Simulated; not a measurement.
GaSn3 under changes of volume

One of the cells (25.177 Å³/atom); the others are scaled copies at fixed shape and fractional positions:

```
Sn Ga
1.0
     6.47346    0.00000    0.00000
    -3.23673    5.60618    0.00000
     0.00000    0.00000    5.54997
Sn Ga
6 2
Direct
  0.16832 0.33664 0.25000
  0.16832 0.83168 0.25000
  0.66336 0.83168 0.25000
  0.83168 0.66336 0.75000
  0.83168 0.16832 0.75000
  0.33664 0.16832 0.75000
  0.33333 0.66667 0.75000
  0.66667 0.33333 0.25000
```

The cell comes from a database or a generator and needn't be the stable form of this composition.

- Program: an electronic-structure code
- Functional: PBE
- Potentials or basis: built-in PAW
- Cutoff: 420 eV (not typed: the program's choice for these potentials)
- k mesh: 5 × 5 × 5
- Occupations: fermi-dirac, width 0.05 eV
- Spin: no spin polarisation

| volume (Å³/atom) | energy over the lowest point (meV/atom) | pressure (GPa) | largest force (eV/Å) |
| --- | --- | --- | --- |
| 23.666 | ? | ? | ? |
| 24.170 | 18.18 | 3.8 | 0.017 |
| 24.673 | 8.45 | 2.5 | 0.006 |
| 25.177 | 2.52 | 1.3 | 0.003 |
| 25.681 | 0.00 | 0.3 | 0.012 |
| 26.184 | 0.52 | -0.6 | 0.020 |
| 26.688 | 3.75 | -1.4 | 0.028 |

Problem. What does the run at 23.666 Å³/atom give?

Solution. Energy over the lowest point 32.17 meV/atom; pressure 5.2 GPa; largest force 0.028 eV/Å.

Worked out: A Birch-Murnaghan fit of order 3 (a polynomial in V^(-2/3)) to the other rows has its minimum at 25.84 Å³/atom with B0 = V·E''(V) = 48 GPa and B' = 4.9 at fixed shape and positions, which overstates the stiffness. It gives 32.22 meV/atom at 23.666 Å³/atom, against the run's 32.17, and -dE/dV = 5.2 GPa, against 5.2.

Energies are extrapolated to zero smearing.

Timing: 7 timed runs behind this (PBE single point; inputs of 8 atoms) took 3.3 to 5 s of wall time each (median 3.9 s), on 4 threads of Arm Neoverse V1. Launch command: `dft run input.yaml --threads 4 --pin off --max-ram 10240MiB --backend cpu --events-out ev --progress --plain --runs-dir out`. The hosts were shared, so the times are rough. The program was a development build.
